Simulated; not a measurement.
# Pb (P6_3/mmc): notebook, part 2 of 3

The steps go on from the part before.

## (3) Relaxation of cell and atoms, PBEsol, target pressure 20 GPa, at which the enthalpy is minimised

The input, input.yaml:

```yaml
crystal:
  lattice:
    - [3.48, 0.0, 0.0]
    - [-1.74, 3.0137684052, 0.0]
    - [0.0, 0.0, 5.59]
  atoms:
    - { symbol: Pb, position: [0.6666666667, 0.3333333333, 0.75] }
    - { symbol: Pb, position: [0.3333333333, 0.6666666667, 0.25] }
hamiltonian:
  xc: pbesol
  pseudopotentials: { kind: paw }
kpoints:
  mp_grid: { grid: [9, 9, 5] }
scf:
  occupations: { method: fermi_dirac, width: 0.05 }
output:
  forces: true
  stress: true
  eigenvalues: true
relax:
  f_tol: 0.01
  max_steps: 40
  cell: { stress_tol: 0.05, p_target: 20.0 }
```

Potentials or basis: built-in PAW.

The run is started by

```sh
dft run input.yaml --threads 2 --pin off --max-ram 5632MiB --backend cpu --events-out ev --progress --plain --runs-dir out
```

Log:

```text
Warning: RAYON_NUM_THREADS=2 ignored (pool sized by the plan → 2); use --threads N
Engine: dft, aarch64-unknown-linux-gnu
Pseudopotentials: kind: paw
Pseudopotential: Pb, paw, valence charge 14, recommended cutoff 420 eV (normal), Pb.paw
Functional definition: PBEsol
  exchange = pbesol_x
  correlation = pbesol_c
Crystal: 2 atoms, lattice volume = 58.627 Å³
Basis set: ecut = 420 eV, 1117 PW (Γ), exchange–correlation on 48×48×80 points (8 copies of the dense FFT grid, shifted against one another)
Bands: 18, of which v1, the nominal top of the filled ones, is band 14 counted from 1 (13 counted from 0)
Symmetry: 24 space group operations
Space group: P63/mmc (ITA 194), of the structure as read, at distance tolerance 3.9e-5 Å
k-points: 36 of 405
Non-local potential: Pb, projectors of the file, l = 0: 2, l = 1: 2, l = 2: 2, l = 3: 2
PAW form: soft (Blöchl's): semilocal exchange-correlation on the pseudo side does not see the compensation charge
PAW frozen core: Pb, regenerated for the run's functional, and the local potential with it (the file was generated under x = pbe(κ = 0.804, μ = 0.2195149727645171), c = pbe(β = 0.06672455060314922))
PAW one-centre angular grid: Pb, 590 points (default); XC on 64 Gauss nodes
Initial density: superposition of atomic densities (neutral atoms: chi_scale 0, normalization atom), corrected by the library's trained network
Initial wavefunctions: pseudopotential atomic-orbital guess
Functional: x = pbesol(κ = 0.804, μ = 0.12345679012345678), c = pbesol(β = 0.046)
SCF iter   1: F=—  HF=-23509.840210 eV  |F-HF|=—  |Δ(HF+E_count)|=         —  Δρ=2.42e-3  dr2=3.79e-3  ethr=1.77e-3  ⟨swp⟩=6.4  Hψ=3212  notcnv=0
preconditioner: auto → Kerker (q_TF=auto, 2.412 Å⁻¹)  [metal: Δε(μ)=0.094 eV  Ē_g=16.821 eV  σ=0.050 eV  W_gap=0.38  n_scr=22 (ndim 8)  ℏωp=25.7 eV  f_vac=0.000  D(μ)=1.19/eV (n_scr^D=2)]
SCF iter   2: F=—  HF=-23509.837389 eV  |F-HF|=—  |Δ(HF+E_count)|=   2.82e-3  Δρ=1.56e-3  dr2=1.66e-3  ethr=1.35e-5  ⟨swp⟩=2.8  Hψ=1426  notcnv=0  defer=1
SCF iter   3: F=—  HF=-23509.836788 eV  |F-HF|=—  |Δ(HF+E_count)|=   6.01e-4  Δρ=6.66e-4  dr2=1.69e-4  ethr=5.94e-6  ⟨swp⟩=2.0  Hψ=1137  notcnv=0  defer=1
SCF iter   4: F=—  HF=-23509.836736 eV  |F-HF|=—  |Δ(HF+E_count)|=   5.25e-5  Δρ=1.84e-4  dr2=2.72e-5  ethr=6.02e-7  ⟨swp⟩=2.0  Hψ=1117  notcnv=0  defer=1
SCF iter   5: F=—  HF=-23509.836724 eV  |F-HF|=—  |Δ(HF+E_count)|=   1.23e-5  Δρ=8.22e-5  dr2=4.75e-6  ethr=9.71e-8  ⟨swp⟩=2.1  Hψ=1142  notcnv=0  defer=1
SCF iter   6: F=—  HF=-23509.836722 eV  |F-HF|=—  |Δ(HF+E_count)|=   1.54e-6  Δρ=2.13e-5  dr2=2.62e-7  ethr=1.70e-8  ⟨swp⟩=2.2  Hψ=1147  notcnv=0  defer=1
SCF iter   7: F=-23509.836722 eV  HF=-23509.836722 eV  |F-HF|=2.92e-9  |Δ(HF+E_count)|=   9.83e-8  Δρ=2.90e-6  dr2=4.17e-9  ethr=3.57e-10  ⟨swp⟩=6.2  Hψ=2971  notcnv=0
SCF 1 converged in 7 iterations: F = -23509.836722 eV  dr2 = 4.17e-9
relax step   1: F+E_penalty+E_count = -23509.83672191 eV  Δ(F+E_penalty+E_count) = +0.000e0 eV  max|allowed force component| = 2.082e-17 eV/Å  Δτ_max = 0.0000 Å  P = +1.058 GPa  Ω = 58.627 Å³  (7 SCF iters, dr2 threshold 1.00e-7 eV, accepted)
Crystal: 2 atoms, lattice volume = 50.990 Å³
Basis set: ecut = 420 eV, 1001 PW (Γ), exchange–correlation on 48×48×80 points (8 copies of the dense FFT grid, shifted against one another)
Initial density: handed on by an earlier stage of this run
[... 54 lines left out ...]
SCF iter   3: F=-23509.250040 eV  HF=-23509.250040 eV  |F-HF|=1.33e-9  |Δ(HF+E_count)|=   5.73e-8  Δρ=2.67e-6  dr2=4.53e-9  ethr=2.27e-10  ⟨swp⟩=3.9  Hψ=3190  notcnv=0
SCF 7 converged in 3 iterations: F = -23509.250040 eV  dr2 = 4.53e-9
relax step   7: F+E_penalty+E_count = -23509.25003950 eV  Δ(F+E_penalty+E_count) = -3.341e-3 eV  max|allowed force component| = 1.665e-16 eV/Å  Δτ_max = 0.0000 Å  P = +20.003 GPa  Ω = 47.232 Å³  energy of the carried Pulay correction = +1.727e-3 eV  (3 SCF iters, dr2 threshold 6.36e-8 eV, accepted)
Basis set: ecut = 420 eV, 905 PW (Γ), exchange–correlation on 48×48×72 points (8 copies of the dense FFT grid, shifted against one another)
Initial wavefunctions: pseudopotential atomic-orbital guess (no wavefunctions were taken with the density)
iter 1 solved again at ethr=2.08e-7 eV; its pass at ethr=3.10e-3 eV (dr2=5.83e-5 eV) is discarded
SCF iter   1: F=—  HF=-23509.249065 eV  |F-HF|=—  |Δ(HF+E_count)|=         —  Δρ=2.37e-4  dr2=4.63e-6  ethr=2.08e-7  ⟨swp⟩=4.1  Hψ=5454  notcnv=0
preconditioner: auto → Kerker (q_TF=auto, 2.501 Å⁻¹)  [metal: Δε(μ)=0.015 eV  Ē_g=17.859 eV  σ=0.050 eV  W_gap=0.08  n_scr=10 (ndim 8)  ℏωp=28.6 eV  f_vac=0.000  D(μ)=1.53/eV (n_scr^D=10)]
SCF iter   2: F=—  HF=-23509.249072 eV  |F-HF|=—  |Δ(HF+E_count)|=   6.97e-6  Δρ=1.24e-4  dr2=1.14e-6  ethr=1.65e-8  ⟨swp⟩=2.2  Hψ=1123  notcnv=0
SCF iter   3: F=—  HF=-23509.249073 eV  |F-HF|=—  |Δ(HF+E_count)|=   9.02e-7  Δρ=1.45e-5  dr2=2.68e-8  ethr=4.09e-9  ⟨swp⟩=2.6  Hψ=1182  notcnv=0
SCF iter   4: F=—  HF=-23509.249073 eV  |F-HF|=—  |Δ(HF+E_count)|=   6.22e-9  Δρ=8.03e-7  dr2=3.85e-10  ethr=9.56e-11  ⟨swp⟩=2.1  Hψ=829  notcnv=0
SCF iter   5: F=—  HF=-23509.249073 eV  |F-HF|=—  |Δ(HF+E_count)|=  1.38e-10  Δρ=3.89e-7  dr2=4.22e-11  ethr=1.00e-12  ⟨swp⟩=8.0  Hψ=3575  notcnv=0
SCF iter   6: F=-23509.249073 eV  HF=-23509.249073 eV  |F-HF|=0.00e0  |Δ(HF+E_count)|=  3.64e-12  Δρ=6.71e-8  dr2=3.25e-12  ethr=1.00e-12  ⟨swp⟩=5.5  Hψ=2800  notcnv=0
SCF 8 converged in 6 iterations: F = -23509.249073 eV  dr2 = 3.25e-12
relax step   8: F+E_penalty+E_count = -23509.24907264 eV  Δ(F+E_penalty+E_count) = +9.669e-4 eV  max|allowed force component| = 1.434e-16 eV/Å  Δτ_max = 0.0000 Å  P = +19.980 GPa  Ω = 47.232 Å³  stress off target by 2.73e-2 GPa  SCF on the basis re-selected at this cell (its energy is not comparable with the rows above)  (6 SCF iters)
basis re-selected at this cell: Δ(F+E_penalty+E_count) = +9.669e-4 eV, ΔP = -0.024 GPa vs the last step (what re-selecting the basis moved, of the pressure what is left beyond the Pulay correction that the steps carried, after the strain that the cell walked since its last selection, with what the two solves' SCF thresholds leave and, on support functions, any second-order correction that the steps lacked; it is no measure of the basis error at this ecutwfc). The dense FFT grid was sized anew with the basis: this SCF ran on 24×24×36 points, the steps before it on 24×24×40, so part of this shift can come from that change (see relax.cell in the input reference). This SCF's stress stands 2.73e-2 GPa from its target on what of the cell is left free (relax.cell.stress_tol is 5.00e-2 GPa) and its largest allowed force component is 1.43e-16 eV/Å (relax.f_tol is 1.00e-2 eV/Å): within both
SCF converged after 6 iterations
Free energy (F): -23509.249073 eV
Harris-Foulkes:  -23509.249073 eV  (|F-HF|=0.00e0)
Internal energy: -23509.237330 eV  (E = F + TS)
E sigma→0 (E₀):  -23509.243201 eV
Entropy (-TS):   -0.011743 eV (-5.872 meV/atom)
Fermi energy:    14.788446 eV
--- Per-component energies (eV) ---
  E_band       = 31.299048
  E_kinetic    = 588.121362
  E_local      = -1694.771996  (includes V_loc(G=0)·N_el)
  E_nonlocal   = 703.778469
  E_hartree    = 689.065327
  E_xc         = -442.481891
  E_vxc        = -271.402022  (∫ρ·V_xc dr)
  E_paw        = -20512.372939  (= ΣΔE_a)
  E_vpaw       = -672.557567  (= ΣTr[D̂ρ^β])
  E_aug_tail   = 0.000096  (compensation charges beyond the density's cutoff)
  E_ewald      = -2840.699992
  E_core_change = 0.124233  (= ΣΔE_core)
  E_smearing   = -0.011743  (= −TS)
  E_closure    = -0.000000  (closes the sum)
  Σ components = -23509.249073   (vs F -23509.249073, Δ=0.00e0)
--- Forces (eV/Å), atoms counted from 1 ---
  atom   1  Pb     0.00000000    -0.00000000    -0.00000000
  atom   2  Pb    -0.00000000     0.00000000     0.00000000
  max |Σ_I F_I| component: 1.85e-17 eV/Å
--- Stress (GPa, compression-positive) ---
       19.972720       0.000000      -0.000000
       -0.000000      19.972720      -0.000000
       -0.000000      -0.000000      19.994293
  P = ⅓ Tr σ = 19.9799 GPa (199.799 kbar)
--- Band table (eV; the first three rows and the last of 36) ---
  k-point 0: bands = ["-2.5065", "-2.3875", "-2.3366", "-2.3366", "-2.2939", "-2.2939", "-2.1080", "-2.1080", "-1.8211", "-1.8211", "1.2268", "6.2053", "9.2726", "22.5712", "22.5712", "23.5433", "24.5388", "24.8234"]
  k-point 1: bands = ["-2.4901", "-2.3917", "-2.3481", "-2.3481", "-2.3073", "-2.3073", "-2.0650", "-2.0650", "-1.8390", "-1.8390", "1.4644", "5.0055", "10.9420", "21.1149", "22.7506", "22.7506", "24.5421", "24.5785"]
  k-point 2: bands = ["-2.4508", "-2.4119", "-2.3538", "-2.3538", "-2.3355", "-2.3355", "-1.9768", "-1.9768", "-1.8931", "-1.8931", "2.1883", "3.3993", "13.9461", "17.4334", "23.2549", "23.2549", "23.9546", "23.9546"]
  k-point 35: bands = ["-2.4104", "-2.4104", "-2.3091", "-2.1563", "-2.1213", "-2.1213", "-2.0784", "-2.0684", "-1.8122", "-1.8122", "8.2436", "8.2436", "11.9483", "11.9483", "12.3588", "13.4824", "20.2529", "20.2529"]
--- Relaxed structure (7 steps of the walk, 7 accepted, 1 SCFs on fresh bases) ---
  F+E_penalty+E_count = -23509.24907264 eV   max|allowed force component| = 1.434e-16 eV/Å   (the final SCF, on the basis selected at the relaxed cell)
  cell:  # Å, volume = 47.2320 Å³
    - [3.183384651498749, 2.760494418526033e-32, 7.886793192597545e-18]
    - [-1.5916923257493745, 2.7568919782153887, -3.9433965962987755e-18]
    - [1.2668728145517162e-17, -5.173114487314665e-33, 5.381801159864689]
  atoms:
    - { symbol: Pb, position: [0.6666666666666666, 0.3333333333333333, 0.7499999999999999] }
    - { symbol: Pb, position: [0.3333333333333333, 0.6666666666666666, 0.25] }
```

Wall time 7.6 s (2 threads of Arm Neoverse V2, shared host); peak memory 0.34 GiB.

Results:

```
Free energy                                            : -23509.2491 eV
Relaxed volume                                         : 23.62 Å³/atom
Relaxed cell                                           : a = 3.183 Å, b = 3.183 Å, c = 5.382 Å, α = 90.00°, β = 90.00°, γ = 120.00°
Space group after relaxing (to 0.05 Å)                 : P6_3/mmc (No. 194)
Energy change on relaxing (the enthalpy is what falls) : +293.8 meV/atom
Ionic steps                                            : 8
Pressure after relaxing                                : 20.0 GPa
Band gap on the k mesh                                 : none (metal or under the smearing width)
```

Step by step:
| step | energy change (eV) | largest force (eV/Å) | volume (Å³) |
| --- | --- | --- | --- |
| 1 | 0.0000 | 0.0000 | 58.63 |
| 2 | 0.2472 | 0.0000 | 50.99 |
| 3 | 0.8259 | 0.0000 | 45.53 |
| 4 | 0.5683 | 0.0000 | 47.38 |
| 5 | 0.5887 | 0.0000 | 47.22 |
| 6 | 0.5900 | 0.0000 | 47.21 |
| 7 | 0.5867 | 0.0000 | 47.23 |
| 8 | 0.5876 | 0.0000 | 47.23 |

Final structure:
```yaml
crystal:
  lattice:
    - [3.18338, 0.00000, 0.00000]
    - [-1.59169, 2.75689, 0.00000]
    - [0.00000, 0.00000, 5.38180]
  atoms:
    - { symbol: Pb, position: [0.66667, 0.33333, 0.75000] }
    - { symbol: Pb, position: [0.33333, 0.66667, 0.25000] }
```

Caveat: the volume moved by over 15 %; the plane-wave basis is chosen anew once the cell has moved, so the energies of steps on either side of that aren't comparable; the PAW data sets come from PBE, with cores solved anew for the run's functional, which leaves a small shift of forces and pressure.

(Part 2 of 3 ends here.)
